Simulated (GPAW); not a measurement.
Crystal: Sc.

```
Sc
1.0
     3.19612    0.00000    0.00000
     1.59806    2.76792    0.00000
     1.59806    0.92264    2.60962
Sc
1
Direct
  0.00000 0.00000 0.00000
```

This isn't the form of Sc at room conditions, which is hcp.

The cell isn't the ideal one: the cell as VASP's run set it.

```yaml
Program: GPAW 26.7.0
Task: relaxation of cell and atoms
Functional: PBE
Potentials_or_basis: GPAW PAW data sets (gpaw-data 1.2.1)
Cutoff: 600 eV
Basis: pw
k_mesh: 10 × 10 × 10
Occupations: methfessel-paxton, width 0.2 eV
Spin: collinear spin, ferromagnetic start
Starting_moments: "[0.5] μB"
Hubbard_terms: Sc d U = 1.5 eV
```

At the start: pressure 6.8 GPa; volume 23.09 Å³/atom.

Where does the relaxation end?

Over 4 steps the energy falls by 54.1 meV/atom and the volume is 25.77 Å³/atom (+11.6 %); space group Fm-3m (No. 225, to 0.05 Å); moment 0.00 μB per cell.

The path:
| step | energy change (eV) | largest force (eV/Å) | pressure (GPa) | volume (Å³) |
| --- | --- | --- | --- | --- |
| 1 | 0.0000 | 0.0000 | 6.83 | 23.09 |
| 2 | -0.0334 | 0.0000 | 3.98 | 24.08 |
| 3 | -0.0540 | 0.0000 | 0.13 | 25.71 |
| 4 | -0.0541 | 0.0000 | 0.00 | 25.77 |

Final structure:
```
CELL_PARAMETERS angstrom
3.31556 0.00000 0.00000
1.65778 2.87136 0.00000
1.65778 0.95712 2.70714
ATOMIC_POSITIONS crystal
Sc 0.00000 0.00000 0.00000
```

Caveat: each step starts from the last one's moments, so a moment once lost doesn't come back; the real-space grid changes only in steps as the cell moves; this smearing can pin the Fermi level at a band edge; the U is typed as a test and isn't derived for this compound.

The PBE+U cell relaxation behind this took 1.8 min (wall time) on one thread of Arm Neoverse V1. The host was shared, so the time is rough.
